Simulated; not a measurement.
# CsSnBr3: the band gap up the ladder of functionals

One table from this session's results is given with a row withheld; the runs are named, their logs left out.

Code: an electronic-structure code. PAW datasets, plane waves. Calculated at 0 K for a non-magnetic cell.

### Starting point

The cell was relaxed beforehand with r2SCAN.

The symmetry is Pnma (No. 62, orthorhombic); conventional cell a = 8.248 Å, b = 11.663 Å, c = 8.144 Å, 39.17 Å³ an atom. Cs has 8 Br at 3.74–3.99 Å; Sn has 6 Br at 2.94–2.95 Å; Br has 2 Sn at 2.95 Å and 2 Cs at 3.75–3.79 Å; Br has 2 Sn at 2.94 Å and 3 Cs at 3.74–3.99 Å.

Coordinates:

```xyz
20
Lattice="8.2485 0.0000 0.0000 0.0000 11.6632 0.0000 0.0000 0.0000 8.1437" Properties=species:S:1:pos:R:3 pbc="T T T"
Cs    3.7818    2.9158    4.1608
Cs    0.3424    8.7474    0.0889
Cs    7.9061    2.9158    8.0547
Cs    4.4667    8.7474    3.9829
Sn    0.0000    5.8316    4.0718
Sn    4.1242    0.0000    0.0000
Sn    4.1242    5.8316    0.0000
Sn    0.0000    0.0000    4.0718
Br    8.2206    8.7474    4.4988
Br    4.1522    2.9158    0.4270
Br    1.7675    0.3064    6.4046
Br    6.4809   11.3568    1.7390
Br    2.3567   11.3568    2.3328
Br    5.8918    0.3064    5.8109
Br    2.3567    6.1380    2.3328
Br    5.8918    5.5252    5.8109
Br    6.4809    6.1380    1.7390
Br    1.7675    5.5252    6.4046
Br    4.0963    8.7474    7.7167
Br    0.0279    2.9158    3.6448
```

Set-up of the first run:

Input file input.yaml:

```yaml
crystal:
  lattice:
    - [8.2484891067, 0.0, 0.0]
    - [0.0, 11.6632458893, 0.0]
    - [0.0, 0.0, 8.143675686]
  atoms:
    - { symbol: Cs, position: [0.4584869158, 0.25, 0.5109218648] }
    - { symbol: Cs, position: [0.0415130842, 0.75, 0.0109218648] }
    - { symbol: Cs, position: [0.9584869158, 0.25, 0.9890781352] }
    - { symbol: Cs, position: [0.5415130842, 0.75, 0.4890781352] }
    - { symbol: Sn, position: [0.0, 0.5, 0.5] }
    - { symbol: Sn, position: [0.5, 0.0, 0.0] }
    - { symbol: Sn, position: [0.5, 0.5, 0.0] }
    - { symbol: Sn, position: [0.0, 0.0, 0.5] }
    - { symbol: Br, position: [0.9966134016, 0.75, 0.552433621] }
    - { symbol: Br, position: [0.5033865984, 0.25, 0.052433621] }
    - { symbol: Br, position: [0.2142876856, 0.0262709338, 0.7864563894] }
    - { symbol: Br, position: [0.7857123144, 0.9737290662, 0.2135436106] }
    - { symbol: Br, position: [0.2857123144, 0.9737290662, 0.2864563894] }
    - { symbol: Br, position: [0.7142876856, 0.0262709338, 0.7135436106] }
    - { symbol: Br, position: [0.2857123144, 0.5262709338, 0.2864563894] }
    - { symbol: Br, position: [0.7142876856, 0.4737290662, 0.7135436106] }
    - { symbol: Br, position: [0.7857123144, 0.5262709338, 0.2135436106] }
    - { symbol: Br, position: [0.2142876856, 0.4737290662, 0.7864563894] }
    - { symbol: Br, position: [0.4966134016, 0.75, 0.947566379] }
    - { symbol: Br, position: [0.0033865984, 0.25, 0.447566379] }
kpoints:
  mp_grid: { grid: [4, 2, 4] }
  band_path:
    path:
      - [[0.0, 0.0, 0.0], [0.5, 0.0, 0.0], [0.5, 0.5, 0.0], [0.0, 0.5, 0.0], [0.0, 0.0, 0.0], [0.0, 0.0, 0.5], [0.5, 0.0, 0.5], [0.5, 0.5, 0.5], [0.0, 0.5, 0.5], [0.0, 0.0, 0.5]]
      - [[0.5, 0.0, 0.0], [0.5, 0.0, 0.5]]
      - [[0.0, 0.5, 0.0], [0.0, 0.5, 0.5]]
      - [[0.5, 0.5, 0.0], [0.5, 0.5, 0.5]]
    npoints: 10
hamiltonian:
  xc: pbe
scf:
  occupations: { method: fermi_dirac, width: 0.02 }
  n_extra_bands: 9
output:
  forces: true
  stress: true
  eigenvalues: true
  write_density: true
  write_potential: true
  elf: true
  volumetric_format: npy
```

Among the steps run: PBE band path; r2SCAN at the same geometry; HSE06; Single point with PBE+SOC; PBE0.

One table of the session follows, with a row left open; its other results are not shown here.

```
  level  gap (eV)
    PBE      0.81
 r2SCAN      1.00
  HSE06      1.29
PBE+SOC      0.49
   PBE0         ?
```

Q: Estimate the row for PBE0 from the others.

The run gave: gap (eV): 1.90. In the column «gap (eV)» it is the highest.

Meshes: PBE 4×2×4, r2SCAN 4×2×4, HSE06 2×2×2, PBE+SOC 4×2×4, PBE0 2×2×2

What this shows: PBE+SOC gives the least gap, 0.49 eV, and PBE0 the largest, 1.90 eV. Against HSE06, PBE is short by 0.48 eV, at 63 % of it, and r2SCAN 78 %. PBE0 lies 0.62 eV above HSE06, which differs from it by screening the long-range exchange.

To keep in mind: Warnings in the runs' records: stress scf threshold loose, stress exchange threshold loose.

Time and hardware: 5 timed runs behind this (inputs of 20 atoms) took 8.4 s to 2.5 min of wall time each (median 22 s), on one NVIDIA H100 GPU, with 2 threads of AMD EPYC 7R13 (Zen 3). Among them: r2SCAN single point, 8.4 s; PBE band structure, 12 s; HSE06 single point, 2.3 min; PBE0 single point, 2.5 min. Each time covers all that its run computed. The hosts were shared, so the times are rough. The program was a development build.
